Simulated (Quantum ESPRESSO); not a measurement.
# IrPt (R-3m) in Quantum ESPRESSO: reference runs, part 2 of 2

Quantum ESPRESSO 7.5. The steps go on from the part before.

## 3. Single point, PBEsol (atoms moved at random, drawn with an rms of 0.05 Å)

pw.in reads:

```
&CONTROL
  calculation = 'scf'
  prefix = 'pwscf'
  outdir = './tmp'
  pseudo_dir = './pseudo'
  tprnfor = .true.
  tstress = .true.
  disk_io = 'nowf'
/
&SYSTEM
  ibrav = 0
  nat = 2
  ntyp = 2
  ecutwfc = 45
  ecutrho = 360
  nbnd = 23
  occupations = 'smearing'
  smearing = 'fd'
  degauss = 0.00367493
/
&ELECTRONS
  conv_thr = 4d-10
  electron_maxstep = 120
  mixing_beta = 0.5
/
ATOMIC_SPECIES
Pt   195.0840 pt_pbesol_v1.4.uspp.F.UPF
Ir   192.2170 ir_pbesol_v1.2.uspp.F.UPF
CELL_PARAMETERS angstrom
   1.3924249017    0.8039168918    4.4996969227
  -1.3924249017    0.8039168918    4.4996969227
   0.0000000000   -1.6078337837    4.4996969227
ATOMIC_POSITIONS crystal
Pt     0.4924680000    0.5092560000    0.5029010000
Ir     0.0148990000   -0.0006940000   -0.0043340000
K_POINTS automatic
11 11 11 0 0 0
```

Potentials or basis: GBRV 1.5 PBEsol.

Launch:

```console
> OMP_NUM_THREADS=1 mpirun -n 2 pw.x -nk 2 -in pw.in > pw.out
```

pw.out:

```text
This program is part of the open-source Quantum ESPRESSO suite
     for quantum simulation of materials; please cite
[... 10 lines left out ...]
     --------------------
     sticks:   dense  smooth     PW     G-vecs:    dense   smooth      PW
     Sum        1303     655    227                23517     8341    1749

     Using Slab Decomposition

     bravais-lattice index     =            0
     lattice parameter (alat)  =       9.0297  a.u.
     unit-cell volume          =     203.9455 (a.u.)^3
     number of atoms/cell      =            2
     number of atomic types    =            2
     number of electrons       =        31.00
     number of Kohn-Sham states=           23
     kinetic-energy cutoff     =      45.0000  Ry
     charge density cutoff     =     360.0000  Ry
     scf convergence threshold =      4.0E-10
     mixing beta               =       0.5000
     number of iterations used =            8  plain     mixing
     Exchange-correlation= SLA  PW   PSX  PSC
                           (   1   4  10   8   0   0   0)

     celldm(1)=   9.029728  celldm(2)=   0.000000  celldm(3)=   0.000000
     celldm(4)=   0.000000  celldm(5)=   0.000000  celldm(6)=   0.000000

     crystal axes: (cart. coord. in units of alat)
               a(1) = (   0.291404   0.168242   0.941689 )
               a(2) = (  -0.291404   0.168242   0.941689 )
               a(3) = (   0.000000  -0.336485   0.941689 )

     reciprocal axes: (cart. coord. in units 2 pi/alat)
               b(1) = (  1.715829  0.990634  0.353974 )
               b(2) = ( -1.715829  0.990634  0.353974 )
               b(3) = (  0.000000 -1.981269  0.353974 )

     PseudoPot. # 1 for Pt read from file:
     pt_pbesol_v1.4.uspp.F.UPF
     Pseudo is Ultrasoft + core correction, Zval = 16.0
     Generated by new atomic code, or converted to UPF format
     Using radial grid of  985 points,  6 beta functions with:
                l(1) =   0
                l(2) =   0
                l(3) =   1
                l(4) =   1
                l(5) =   2
                l(6) =   2
     Q(r) pseudized with  8 coefficients,  rinner =    1.300   1.300   1.300
                                                       1.300   1.300

     PseudoPot. # 2 for Ir read from file:
     ir_pbesol_v1.2.uspp.F.UPF
     Pseudo is Ultrasoft + core correction, Zval = 15.0
     Generated by new atomic code, or converted to UPF format
     Using radial grid of  983 points,  7 beta functions with:
                l(1) =   0
                l(2) =   0
                l(3) =   1
                l(4) =   1
                l(5) =   1
                l(6) =   2
                l(7) =   2
     Q(r) pseudized with  8 coefficients,  rinner =    1.400   1.400   1.400
                                                       1.400   1.400

     atomic species   valence    mass     pseudopotential
     Pt               16.00   195.08400     Pt( 1.00)
     Ir               15.00   192.21700     Ir( 1.00)

     No symmetry found

   Cartesian axes

     site n.     atom                  positions (alat units)
         1        Pt     tau(   1) = (  -0.0048921  -0.0006861   1.4168887  )
         2        Ir     tau(   2) = (   0.0045439   0.0038482   0.0092954  )

     number of k points=   666  Fermi-Dirac smearing, width (Ry)=  0.0037

     Number of k-points >= 100: set verbosity='high' to print them.

     Dense  grid:    23517 G-vectors     FFT dimensions: (  60,  60,  60)

     Smooth grid:     8341 G-vectors     FFT dimensions: (  40,  40,  40)

     Initial potential from superposition of free atoms

     starting charge      30.0000, renormalised to      31.0000

     negative rho (up, down):  5.602E-01 0.000E+00
     Starting wfcs are   24 randomized atomic wfcs

     Self-consistent Calculation

     iteration #  1     ecut=    45.00 Ry     beta= 0.50
     Davidson diagonalization with overlap
     ethr =  1.00E-02,  avg # of iterations =  4.7

     negative rho (up, down):  5.038E-01 0.000E+00

     total energy              =    -391.81350314 Ry
     estimated scf accuracy    <       1.65299162 Ry

     iteration #  2     ecut=    45.00 Ry     beta= 0.50
     Davidson diagonalization with overlap
     ethr =  5.33E-03,  avg # of iterations =  2.0

     negative rho (up, down):  4.920E-01 0.000E+00

     total energy              =    -391.79727277 Ry
     estimated scf accuracy    <       1.24940646 Ry

     iteration #  3     ecut=    45.00 Ry     beta= 0.50
     Davidson diagonalization with overlap
     ethr =  4.03E-03,  avg # of iterations =  1.8

     negative rho (up, down):  4.956E-01 0.000E+00

     total energy              =    -391.93162647 Ry
     estimated scf accuracy    <       2.70984198 Ry

     iteration #  4     ecut=    45.00 Ry     beta= 0.50
     Davidson diagonalization with overlap
     ethr =  4.03E-03,  avg # of iterations =  1.0

     negative rho (up, down):  4.933E-01 0.000E+00

     total energy              =    -392.19755648 Ry
     estimated scf accuracy    <       0.03364496 Ry

     iteration #  5     ecut=    45.00 Ry     beta= 0.50
     Davidson diagonalization with overlap
     ethr =  1.09E-04,  avg # of iterations =  3.4

     negative rho (up, down):  4.911E-01 0.000E+00

     total energy              =    -392.19980979 Ry
     estimated scf accuracy    <       0.00096851 Ry

     iteration #  6     ecut=    45.00 Ry     beta= 0.50
     Davidson diagonalization with overlap
     ethr =  3.12E-06,  avg # of iterations =  7.2

     negative rho (up, down):  4.912E-01 0.000E+00

     total energy              =    -392.19990916 Ry
     estimated scf accuracy    <       0.00008020 Ry

     iteration #  7     ecut=    45.00 Ry     beta= 0.50
     Davidson diagonalization with overlap
     ethr =  2.59E-07,  avg # of iterations =  2.0

     negative rho (up, down):  4.913E-01 0.000E+00

     total energy              =    -392.19991967 Ry
     estimated scf accuracy    <       0.00000580 Ry

     iteration #  8     ecut=    45.00 Ry     beta= 0.50
     Davidson diagonalization with overlap
     ethr =  1.87E-08,  avg # of iterations =  2.1

     negative rho (up, down):  4.913E-01 0.000E+00

     total energy              =    -392.19992081 Ry
     estimated scf accuracy    <       0.00000038 Ry

     iteration #  9     ecut=    45.00 Ry     beta= 0.50
     Davidson diagonalization with overlap
     ethr =  1.23E-09,  avg # of iterations =  1.3

     negative rho (up, down):  4.913E-01 0.000E+00

     total energy              =    -392.19992082 Ry
     estimated scf accuracy    <       0.00000016 Ry

     iteration # 10     ecut=    45.00 Ry     beta= 0.50
     Davidson diagonalization with overlap
     ethr =  5.11E-10,  avg # of iterations =  1.0

     negative rho (up, down):  4.913E-01 0.000E+00

     total energy              =    -392.19992085 Ry
     estimated scf accuracy    <       0.00000004 Ry

     iteration # 11     ecut=    45.00 Ry     beta= 0.50
     Davidson diagonalization with overlap
     ethr =  1.21E-10,  avg # of iterations =  1.0

     negative rho (up, down):  4.913E-01 0.000E+00

     total energy              =    -392.19992085 Ry
     estimated scf accuracy    <          4.0E-10 Ry

     iteration # 12     ecut=    45.00 Ry     beta= 0.50
     Davidson diagonalization with overlap
     ethr =  1.30E-12,  avg # of iterations =  3.6

     negative rho (up, down):  4.913E-01 0.000E+00

     End of self-consistent calculation

     Number of k-points >= 100: set verbosity='high' to print the bands.

     the Fermi energy is    22.5921 ev

!    total energy              =    -392.19992085 Ry
     estimated scf accuracy    <          2.8E-10 Ry
     smearing contrib. (-TS)   =      -0.00203536 Ry
     internal energy E=F+TS    =    -392.19788548 Ry

     The total energy is F=E-TS. E is the sum of the following terms:
     one-electron contribution =     -31.71703998 Ry
     hartree contribution      =      43.42630885 Ry
     xc contribution           =    -106.76835666 Ry
     ewald contribution        =    -297.13879769 Ry

     convergence has been achieved in  12 iterations

     negative rho (up, down):  4.913E-01 0.000E+00

     Forces acting on atoms (cartesian axes, Ry/au):

     atom    1 type  1   force =     0.00652720    0.00312704    0.01107657
     atom    2 type  2   force =    -0.00652720   -0.00312704   -0.01107657

     Total force =     0.018712     Total SCF correction =     0.000037

     Computing stress (Cartesian axis) and pressure

     negative rho (up, down):  4.913E-01 0.000E+00
          total   stress  (Ry/bohr**3)                   (kbar)     P=     -121.96
  -0.00086729  -0.00000458   0.00000504         -127.58       -0.67        0.74
  -0.00000458  -0.00086339   0.00000059           -0.67     -127.01        0.09
   0.00000504   0.00000059  -0.00075643            0.74        0.09     -111.27

=------------------------------------------------------------------------------=
   JOB DONE.
=------------------------------------------------------------------------------=
```

Run time: 5.3 min. Hardware: 2 MPI ranks of Arm Neoverse V1, shared host; peak memory 0.52 GiB.

Results:

```
Free energy            : -5336.1518 eV
Pressure               : -12.2 GPa
Largest force          : 0.340 eV/Å
Band gap on the k mesh : none (metal or under the smearing width)
```

Forces in eV/Å, atoms in the order of the input:
```
Pt   0.168  0.080  0.285
Ir  -0.168 -0.080 -0.285
```

Stress tensor (GPa, compression positive):
```
-12.76  -0.07   0.07
 -0.07 -12.70   0.01
  0.07   0.01 -11.13
```

Spin-orbit coupling is left out, which matters for the levels of Ir, Pt.
